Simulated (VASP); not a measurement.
K3CoF6: single point with PBE

Crystal: K3CoF6.

```xyz
10
Lattice="0.0000 4.2767 4.2767 4.2767 0.0000 4.2767 4.2767 4.2767 0.0000" Properties=species:S:1:pos:R:3 pbc="T T T"
K     2.1383    2.1383    2.1383
K     6.4150    6.4150    6.4150
K     4.2767    4.2767    4.2767
Co    0.0000    0.0000    0.0000
F     1.8389    4.2767    4.2767
F     6.7144    4.2767    4.2767
F     4.2767    1.8389    4.2767
F     4.2767    6.7144    4.2767
F     4.2767    4.2767    1.8389
F     4.2767    4.2767    6.7144
```

The cell comes from a database or a generator and needn't be the stable form of this composition.

```yaml
Program: VASP 6.6.1
Task: single point
Functional: PBE
Potentials_or_basis: VASP PAW PBE potentials, release 64 (K_sv, Co, F)
Cutoff: 520 eV
k_mesh: 4 × 4 × 4
Occupations: gaussian, width 0.1 eV
Spin: no spin polarisation
Dipole_correction: no
Further_INCAR_settings: ALGO = Normal; EDIFF = 1e-07; NBANDS = 50
```

- Pressure: 3.2 GPa
- Largest force: 0.258 eV/Å
- Band gap on the k mesh: 1.65 eV, direct

Forces in eV/Å, atoms in the order of the input:
```
K    0.000  0.000  0.000
K    0.000  0.000  0.000
K    0.000  0.000  0.000
Co   0.000  0.000  0.000
F    0.258  0.000  0.000
F   -0.258  0.000  0.000
F    0.000  0.258  0.000
F    0.000 -0.258  0.000
F    0.000  0.000  0.258
F    0.000  0.000 -0.258
```

Levels at points of the mesh, in eV from the valence-band top:
```tsv
k point	band 35	band 36	band 37	band 38	band 39	band 40	band 41	band 42	band 43	band 44
(0.00, 0.00, 0.00)	-2.58	-2.58	-0.11	-0.11	-0.11	1.75	1.75	4.26	7.00	7.00
(0.50, 0.00, 0.00)	-2.71	-2.67	-0.08	-0.05	-0.05	1.87	1.88	6.25	6.35	7.85
(0.50, 0.50, 0.00)	-2.87	-2.59	-0.15	0.00	0.00	1.65	1.76	6.39	7.13	7.29
```

It took 100 s on 1 thread of AMD EPYC 7R13 Processor (Zen 3), with other jobs on the host, peak memory 0.31 GiB.

A k mesh can miss the band edges. Spin polarisation is off, so any magnetic state and its effect on volume and gap are missing.
